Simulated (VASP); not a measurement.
Crystal: BaSi2.

```
Ba Si
1.0
     4.06203    0.00000    0.00000
    -2.03101    3.51782    0.00000
     0.00000    0.00000    5.40911
Ba Si
1 2
Direct
  0.00000 0.00000 0.00000
  0.66667 0.33333 0.56424
  0.33333 0.66667 0.43576
```

The cell is a database's computed one.

* Program: VASP 6.6.1
* Task: relaxation of cell and atoms
* Functional: LDA
* Potentials or basis: VASP PAW LDA potentials, release 64 (Ba_sv, Si)
* Cutoff: 600 eV
* k mesh: 12 × 12 × 7
* Occupations: methfessel-paxton, width 0.1 eV
* Spin: no spin polarisation

At the start: pressure -3.2 GPa; volume 25.76 Å³/atom.

Task: Where does the relaxation end?

Result: Over 10 steps the energy falls by 20.3 meV/atom and the volume is 24.08 Å³/atom (-6.5 %); space group P-3m1 (No. 164, to 0.05 Å).

The path:
| step | energy change (eV) | largest force (eV/Å) | pressure (GPa) | volume (Å³) |
| --- | --- | --- | --- | --- |
| 1 | 0.0000 | 0.0608 | -3.23 | 77.29 |
| 2 | -0.0478 | 0.1299 | 1.02 | 71.62 |
| 3 | -0.0506 | 0.1167 | 0.13 | 72.64 |
| 4 | -0.0555 | 0.1084 | 0.08 | 72.53 |
| 5 | -0.0585 | 0.1016 | 0.03 | 72.35 |
| 6 | -0.0598 | 0.0649 | -0.04 | 72.39 |
| 7 | -0.0607 | 0.0096 | -0.16 | 72.45 |
| 8 | -0.0608 | 0.0039 | -0.16 | 72.46 |
| 9 | -0.0608 | 0.0009 | 0.19 | 72.02 |
| 10 | -0.0609 | 0.0023 | 0.01 | 72.24 |

Final structure:
```yaml
crystal:
  lattice:
    - [4.01568, 0.00000, 0.00000]
    - [-2.00784, 3.47768, 0.00000]
    - [0.00000, 0.00000, 5.17316]
  atoms:
    - { symbol: Ba, position: [0.00000, 0.00000, 0.00000] }
    - { symbol: Si, position: [0.66667, 0.33333, 0.55654] }
    - { symbol: Si, position: [0.33333, 0.66667, 0.44346] }
```

The LDA cell relaxation behind this (3 atoms in its input) took 5.1 min of wall time on one MPI rank of AMD EPYC 9R45 (Zen 5). The command was `mpirun -np 1 vasp_std > vasp.out`. The host was shared, so the time is rough.
